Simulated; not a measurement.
# CrB4 (Immm): a series of runs

Runs on CrB4. Level: PBEsol. Tasks: single point.

All numbers are computed with an electronic-structure code; they aren't measurements. Logs are shortened: lines on timing, memory, paths and dates and some standing lists are left out, and cuts for length are marked.

## Step 1: The crystal as given

It takes space group Immm (No. 71, orthorhombic). Conventional cell: a = 2.872 Å, b = 4.748 Å, c = 5.486 Å, α = 90.00°, β = 90.00°, γ = 90.00°. Cr (site symmetry mmm) has 12 B at 2.10 to 2.22 Å as nearest neighbours. B (site symmetry m) is surrounded by 4 B at 1.71 to 1.85 Å.

## Step 2: Single point, PBEsol

input.yaml

```yaml
crystal:
  lattice:
    - [-1.43585, 2.3741, 2.7428]
    - [1.43585, -2.3741, 2.7428]
    - [1.43585, 2.3741, -2.7428]
  atoms:
    - { symbol: Cr, position: [0.0, 0.0, 0.0] }
    - { symbol: B, position: [0.5374, 0.3441, 0.1933] }
    - { symbol: B, position: [0.4626, 0.6559, 0.8067] }
    - { symbol: B, position: [0.8492, 0.6559, 0.1933] }
    - { symbol: B, position: [0.1508, 0.3441, 0.8067] }
hamiltonian:
  xc: pbesol
  pseudopotentials: { kind: paw }
kpoints:
  mp_grid: { grid: [11, 11, 11] }
scf:
  occupations: { method: fermi_dirac, width: 0.05 }
output:
  forces: true
  stress: true
  eigenvalues: true
  write_density: true
  write_potential: true
  elf: true
  volumetric_format: npy
```

Potentials or basis: built-in PAW.

Launch:

```sh
$ dft run input.yaml --threads 2 --pin off --max-ram 5632MiB --backend cpu --events-out ev --progress --plain --runs-dir out
```

The log of the run:

```text
Warning: RAYON_NUM_THREADS=2 ignored (pool sized by the plan → 2); use --threads N
Engine: dft, x86_64-unknown-linux-gnu
Pseudopotentials: kind: paw
Pseudopotential: Cr, paw, valence charge 14, recommended cutoff 420 eV (normal), Cr.paw
Pseudopotential: B, paw, valence charge 3, recommended cutoff 420 eV (normal), B.paw
Functional definition: PBEsol
  exchange = pbesol_x
  correlation = pbesol_c
Crystal: 5 atoms, lattice volume = 37.399 Å³
Basis set: ecut = 420 eV, 747 PW (Γ), exchange–correlation on 54×54×54 points (8 copies of the dense FFT grid, shifted against one another)
Bands: 18, of which v1, the nominal top of the filled ones, is band 13 counted from 1 (12 counted from 0)
Symmetry: 8 space group operations
Space group: Immm (ITA 71), of the structure as read, at distance tolerance 3.3e-5 Å
k-points: 216 of 1331
Non-local potential: Cr, projectors of the file, l = 0: 3, l = 1: 2, l = 2: 3, l = 3: 1
Non-local potential: B, projectors of the file, l = 0: 2, l = 1: 2, l = 2: 1
PAW form: soft (Blöchl's): semilocal exchange-correlation on the pseudo side does not see the compensation charge
PAW frozen core: Cr, regenerated for the run's functional, and the local potential with it (the file was generated under x = pbe(κ = 0.804, μ = 0.2195149727645171), c = pbe(β = 0.06672455060314922))
PAW frozen core: B, regenerated for the run's functional, and the local potential with it (the file was generated under x = pbe(κ = 0.804, μ = 0.2195149727645171), c = pbe(β = 0.06672455060314922))
PAW one-centre angular grid: Cr, 590 points (default); XC on 64 Gauss nodes
PAW one-centre angular grid: B, 110 points (default); XC on 64 Gauss nodes
Initial density: superposition of atomic densities (neutral atoms: chi_scale 0, normalization atom), corrected by the library's trained network
Initial wavefunctions: pseudopotential atomic-orbital guess
Functional: x = pbesol(κ = 0.804, μ = 0.12345679012345678), c = pbesol(β = 0.046)
SCF iter   1: F=—  HF=-3961.584269 eV  |F-HF|=—  |Δ(HF+E_count)|=         —  Δρ=1.69e-2  dr2=1.51e-1  ethr=1.77e-3  ⟨swp⟩=6.4  Hψ=19261  notcnv=0
preconditioner: auto → Kerker (q_TF=auto, 2.568 Å⁻¹)  [metal: Δε(μ)=0.016 eV  Ē_g=8.660 eV  σ=0.050 eV  W_gap=0.08  n_scr=14 (ndim 8)  ℏωp=25.8 eV  f_vac=0.000  D(μ)=0.36/eV (n_scr^D=0)]
SCF iter   2: F=—  HF=-3961.569112 eV  |F-HF|=—  |Δ(HF+E_count)|=   1.52e-2  Δρ=9.05e-3  dr2=4.81e-2  ethr=5.82e-4  ⟨swp⟩=1.0  Hψ=5617  notcnv=0
SCF iter   3: F=—  HF=-3961.561482 eV  |F-HF|=—  |Δ(HF+E_count)|=   7.63e-3  Δρ=1.14e-3  dr2=7.73e-4  ethr=1.85e-4  ⟨swp⟩=2.1  Hψ=4915  notcnv=0  defer=35
SCF iter   4: F=—  HF=-3961.561440 eV  |F-HF|=—  |Δ(HF+E_count)|=   4.24e-5  Δρ=3.45e-4  dr2=4.27e-5  ethr=2.97e-6  ⟨swp⟩=2.3  Hψ=5443  notcnv=0  defer=35
SCF iter   5: F=—  HF=-3961.561429 eV  |F-HF|=—  |Δ(HF+E_count)|=   1.07e-5  Δρ=9.19e-5  dr2=3.51e-6  ethr=1.64e-7  ⟨swp⟩=1.8  Hψ=4573  notcnv=0  defer=35
SCF iter   6: F=—  HF=-3961.561429 eV  |F-HF|=—  |Δ(HF+E_count)|=   7.11e-8  Δρ=2.49e-5  dr2=3.39e-7  ethr=1.35e-8  ⟨swp⟩=2.5  Hψ=5756  notcnv=0  defer=35
SCF iter   7: F=-3961.561429 eV  HF=-3961.561429 eV  |F-HF|=2.28e-8  |Δ(HF+E_count)|=   1.76e-8  Δρ=6.73e-6  dr2=3.65e-8  ethr=3.85e-10  ⟨swp⟩=9.4  Hψ=23707  notcnv=0
SCF 1 converged in 7 iterations: F = -3961.561429 eV  dr2 = 3.65e-8
SCF converged after 7 iterations
Free energy (F): -3961.561429 eV
Harris-Foulkes:  -3961.561429 eV  (|F-HF|=2.28e-8)
Internal energy: -3961.557655 eV  (E = F + TS)
E sigma→0 (E₀):  -3961.559542 eV
Entropy (-TS):   -0.003775 eV (-0.755 meV/atom)
Fermi energy:    13.520314 eV
--- Per-component energies (eV) ---
  E_band       = -146.810153
  E_kinetic    = 541.620662
  E_local      = -1797.710395  (includes V_loc(G=0)·N_el)
  E_nonlocal   = 125.114426
  E_hartree    = 783.884802
  E_xc         = -269.332877
  E_vxc        = -333.707431  (∫ρ·V_xc dr)
  E_paw        = -1469.105332  (= ΣΔE_a)
  E_vpaw       = -249.904682  (= ΣTr[D̂ρ^β])
  E_aug_tail   = 0.000355  (compensation charges beyond the density's cutoff)
  E_ewald      = -1876.248138
  E_core_change = 0.218843  (= ΣΔE_core)
  E_smearing   = -0.003775  (= −TS)
  E_closure    = 0.000000  (closes the sum)
  Σ components = -3961.561429   (vs F -3961.561429, Δ=0.00e0)
--- Forces (eV/Å), atoms counted from 1 ---
  atom   1  Cr    -0.00000000    -0.00000000    -0.00000000
  atom   2  B      0.00000000     0.26809999    -0.39835531
  atom   3  B     -0.00000000    -0.26809999     0.39835531
  atom   4  B     -0.00000000     0.26809999     0.39835531
  atom   5  B      0.00000000    -0.26809999    -0.39835531
  max |Σ_I F_I| component: 2.76e-30 eV/Å
--- Stress (GPa, compression-positive) ---
      -10.814293       0.000000       0.000000
        0.000000      -6.611833      -0.000000
        0.000000      -0.000000      -4.305025
  P = ⅓ Tr σ = -7.2437 GPa (-72.437 kbar)
--- Band table (eV; the first three rows and the last of 216) ---
  k-point 0: bands = ["-57.8132", "-29.3259", "-29.3160", "-29.3070", "-0.9759", "5.5717", "7.6325", "8.4493", "8.6002", "9.0175", "10.9393", "11.2144", "12.7627", "16.7733", "17.5580", "17.6083", "17.9569", "18.4566"]
  k-point 1: bands = ["-57.8119", "-29.3301", "-29.3245", "-29.3060", "-0.8046", "5.5332", "7.2537", "8.6780", "8.6990", "9.3898", "10.8038", "10.8948", "12.5626", "16.4974", "17.0512", "17.1173", "17.4951", "18.7189"]
  k-point 2: bands = ["-57.8083", "-29.3677", "-29.3206", "-29.3033", "-0.3007", "5.4890", "6.6519", "8.8637", "9.3571", "9.7971", "10.0819", "10.3468", "12.2081", "15.6734", "16.2370", "16.8434", "17.0246", "18.9396"]
  k-point 215: bands = ["-57.8113", "-29.3332", "-29.3323", "-29.3186", "2.5840", "3.0015", "4.2343", "5.5736", "10.0041", "11.7655", "12.1353", "12.2609", "13.3777", "14.1312", "14.2415", "16.1947", "16.5524", "22.2724"]
```

rho_z.tsv:

```text
# z_ang	rho[e/angstrom^3]
# format = dft-planar-average/11
# lattice	-1.435850000	2.374100000	2.742800000
# lattice	1.435850000	-2.374100000	2.742800000
# lattice	1.435850000	2.374100000	-2.742800000
# sites	5
# site	24	0.000000000	0.000000000	0.000000000
# site	5	0.000000000	0.917827060	1.887594960
# site	5	1.435850000	1.456272940	0.855205040
# site	5	0.000000000	0.917827060	3.598005040
# site	5	1.435850000	1.456272940	-0.855205040
0.000000	1.411644e0
0.144497	1.370166e0
0.288993	1.255227e0
0.433490	1.091736e0
0.577986	9.113276e-1
0.722483	7.426971e-1
[... 19 lines left out ...]
3.612413	1.255227e0
3.756909	1.370166e0
```

It took 17 s on 2 threads of Intel Xeon at 2.50GHz (Skylake/Cascade Lake), shared host; peak memory 0.44 GiB.

What came out:

```yaml
Free_energy: -3961.5614 eV
Pressure: -7.2 GPa
Largest_force: 0.480 eV/Å
Band_gap_on_the_k_mesh: none (metal or under the smearing width)
```

Forces on the atoms (eV/Å):
```
Cr   0.000  0.000  0.000
B    0.000  0.268 -0.398
B    0.000 -0.268  0.398
B    0.000  0.268  0.398
B    0.000 -0.268 -0.398
```

Stress tensor (GPa, compression positive):
```
-10.81   0.00   0.00
  0.00  -6.61   0.00
  0.00   0.00  -4.31
```

Levels at points of the mesh, in eV from the Fermi level:
| k point | band 11 | band 12 | band 13 | band 14 | band 15 | band 16 |
| --- | --- | --- | --- | --- | --- | --- |
| (0.00, 0.00, 0.00) | -2.58 | -2.31 | -0.76 | 3.25 | 4.04 | 4.09 |

Caveat: the PAW data sets come from PBE, with cores solved anew for the run's functional, which leaves a small shift of forces and pressure. Spin polarisation is off, so any magnetic state and its effect on volume and gap are missing.

## Step 3: Single point, PBEsol, collinear spin, ferromagnetic start

Edit input.yaml of step 2 so:

```diff
@@ -6,3 +6,3 @@
   atoms:
-    - { symbol: Cr, position: [0.0, 0.0, 0.0] }
+    - { symbol: Cr, position: [0.0, 0.0, 0.0], spin: 3.0 }
     - { symbol: B, position: [0.5374, 0.3441, 0.1933] }
@@ -14,2 +14,4 @@
   pseudopotentials: { kind: paw }
+magnetization:
+  spin_polarized: true
 kpoints:
@@ -22,5 +24 @@
   eigenvalues: true
-  write_density: true
-  write_potential: true
-  elf: true
-  volumetric_format: npy
```

Potentials or basis: built-in PAW.

Launch:

```sh
$ dft run input.yaml --threads 2 --pin off --max-ram 5632MiB --backend cpu --events-out ev --progress --plain --runs-dir out
```

It took 36 s on 2 threads of Intel Xeon at 2.50GHz (Skylake/Cascade Lake), shared host; peak memory 0.55 GiB.

The run converged. Its results:

| Item | Value |
| --- | --- |
| Free energy | -3961.5614 eV |
| Pressure | -7.2 GPa |
| Largest force | 0.480 eV/Å |
| Band gap on the k mesh | none (metal or under the smearing width) |
| Net moment | 0.00 μB per cell |
| Absolute moment | 0.00 μB per cell |

Forces on the atoms (eV/Å):
```
Cr   0.000  0.000  0.000
B    0.000  0.268 -0.398
B    0.000 -0.268  0.398
B    0.000  0.268  0.398
B    0.000 -0.268 -0.398
```

Stress tensor (GPa, compression positive):
```
-10.81   0.00   0.00
  0.00  -6.61   0.00
  0.00   0.00  -4.30
```

Levels at points of the mesh, in eV from the Fermi level:
Spin up:
```
           k point  band 11  band 12  band 13  band 14  band 15  band 16
(0.00, 0.00, 0.00)    -2.58    -2.31    -0.76     3.25     4.04     4.09
```
Spin down:
```csv
k point,band 10,band 11,band 12,band 13,band 14,band 15,band 16,band 17
"(0.00, 0.00, 0.00)",-4.50,-2.58,-2.31,-0.76,3.25,4.04,4.09,4.44
```

Caveat: the starting moments collapsed, and a magnetic state may lie lower; the PAW data sets come from PBE, with cores solved anew for the run's functional, which leaves a small shift of forces and pressure; the starting moments weren't kept.

## Step 4: Single point, PBEsol, collinear spin, random start

Edit input.yaml of step 3 so:

```diff
@@ -6,3 +6,3 @@
   atoms:
-    - { symbol: Cr, position: [0.0, 0.0, 0.0], spin: 3.0 }
+    - { symbol: Cr, position: [0.0, 0.0, 0.0], spin: 2.04 }
     - { symbol: B, position: [0.5374, 0.3441, 0.1933] }
```

Launch:

```sh
$ dft run input.yaml --threads 2 --pin off --max-ram 5632MiB --backend cpu --events-out ev --progress --plain --runs-dir out
```

Run time: 39 s. Hardware: 2 threads of Intel Xeon at 2.50GHz (Skylake/Cascade Lake), shared host; peak memory 0.55 GiB.

Results (log left out):

```yaml
Free_energy: -3961.5614 eV
Pressure: -7.2 GPa
Largest_force: 0.480 eV/Å
Band_gap_on_the_k_mesh: none (metal or under the smearing width)
Net_moment: 0.00 μB per cell
Absolute_moment: 0.00 μB per cell
```

Forces in eV/Å, atoms in the order of the input:
```
Cr   0.000  0.000  0.000
B    0.000  0.268 -0.398
B    0.000 -0.268  0.398
B    0.000  0.268  0.398
B    0.000 -0.268 -0.398
```

Stress tensor (GPa, compression positive):
```
-10.81   0.00   0.00
  0.00  -6.61   0.00
  0.00   0.00  -4.30
```

Levels at points of the mesh, in eV from the Fermi level:
Spin up:
```csv
k point,band 10,band 11,band 12,band 13,band 14,band 15,band 16,band 17
"(0.00, 0.00, 0.00)",-4.50,-2.58,-2.31,-0.76,3.25,4.04,4.09,4.44
```
Spin down:
```csv
k point,band 10,band 11,band 12,band 13,band 14,band 15,band 16,band 17
"(0.00, 0.00, 0.00)",-4.50,-2.58,-2.31,-0.76,3.25,4.04,4.09,4.44
```

Caveat: the starting moments collapsed, and a magnetic state may lie lower; the PAW data sets come from PBE, with cores solved anew for the run's functional, which leaves a small shift of forces and pressure; the starting moments weren't kept.

## Step 5: Single point, PBEsol, collinear spin, ferromagnetic start

Edit input.yaml of step 4 so:

```diff
@@ -6,3 +6,3 @@
   atoms:
-    - { symbol: Cr, position: [0.0, 0.0, 0.0], spin: 2.04 }
+    - { symbol: Cr, position: [0.0, 0.0, 0.0], spin: 4.5 }
     - { symbol: B, position: [0.5374, 0.3441, 0.1933] }
```

Launch:

```sh
$ dft run input.yaml --threads 2 --pin off --max-ram 5632MiB --backend cpu --events-out ev --progress --plain --runs-dir out
```

Wall time 41 s (2 threads of Intel Xeon at 2.50GHz (Skylake/Cascade Lake), shared host); peak memory 0.56 GiB.

It converged, with:

| Quantity | Value |
| --- | --- |
| Free energy | -3961.5614 eV |
| Pressure | -7.2 GPa |
| Largest force | 0.480 eV/Å |
| Band gap on the k mesh | none (metal or under the smearing width) |
| Net moment | 0.00 μB per cell |
| Absolute moment | 0.00 μB per cell |

Forces in eV/Å, atoms in the order of the input:
```
Cr   0.000  0.000  0.000
B    0.000  0.268 -0.398
B    0.000 -0.268  0.398
B    0.000  0.268  0.398
B    0.000 -0.268 -0.398
```

Stress tensor (GPa, compression positive):
```
-10.81   0.00   0.00
  0.00  -6.61   0.00
  0.00   0.00  -4.30
```

Levels at points of the mesh, in eV from the Fermi level:
Spin up:
```tsv
k point	band 11	band 12	band 13	band 14	band 15	band 16
(0.00, 0.00, 0.00)	-2.58	-2.31	-0.76	3.25	4.04	4.09
```
Spin down:
```tsv
k point	band 11	band 12	band 13	band 14	band 15	band 16
(0.00, 0.00, 0.00)	-2.58	-2.31	-0.76	3.25	4.04	4.09
```

Caveat: the starting moments collapsed, and a magnetic state may lie lower; the PAW data sets come from PBE, with cores solved anew for the run's functional, which leaves a small shift of forces and pressure; the starting moments weren't kept.
